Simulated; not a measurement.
## Li15Si4 — coordination and Li-6 quadrupole coupling

Cell: a Materials Project structure (computed, not necessarily an observed phase), taken as it stands.

```cif
data_Li15Si4
_symmetry_space_group_name_H-M 'I-43d'
_symmetry_Int_Tables_number 220
_cell_length_a 10.5560
_cell_length_b 10.5560
_cell_length_c 10.5560
_cell_angle_alpha 90.000
_cell_angle_beta 90.000
_cell_angle_gamma 90.000
loop_
_atom_site_label
_atom_site_type_symbol
_atom_site_symmetry_multiplicity
_atom_site_Wyckoff_symbol
_atom_site_fract_x
_atom_site_fract_y
_atom_site_fract_z
Li1 Li 48 e 0.3479 0.4624 0.1228
Li2 Li 12 b 0.5000 0.2500 0.1250
Si Si 16 c 0.7927 0.2073 0.7073
```

One atom of each set is listed; the run and its k-mesh use a cell of 38 atoms with edges of 9.14, 9.14, 9.14 Å.

Level of theory: DFT, r2SCAN, plane waves and PAW, scalar-relativistic, 500 eV cutoff, Γ-centred 5×5×5 k-points, Fermi–Dirac smearing 0.05 eV.

Q(Li-6) = -0.8080 mb.

Question: Rank these Li sites by |C_Q|, smallest first.
A. Li2: 8 Li at 2.74–2.76 Å, 4 Si at 2.85 Å
B. Li1: 3 Si at 2.60–2.80 Å, 10 Li at 2.64–3.32 Å

Answer: A (0.000 MHz, η = 0.00), B (0.004 MHz, η = 0.33).

An axis of threefold or higher order runs through Li2, so V_zz lies along it and η is zero.

The run finds no gap above 0.1 eV (a metal, or nearly one), so the gradients can move by 10 % or more with the k-mesh. With these PAW files V_zz is typically within 2 to 3 % of all-electron values, but misses above 10 % occur on Li.

Cost: the run behind this (38 atoms in its input) needed 2.9 min on one thread of Intel Xeon Platinum 8259CL (Skylake/Cascade Lake), with a peak memory of 2.4 GiB. The command was `dft run input.yaml --threads 1 --pin off --max-ram 2560MiB --backend cpu --events-out ev --progress --plain --runs-dir out`. The host was shared, and the program was a development build.
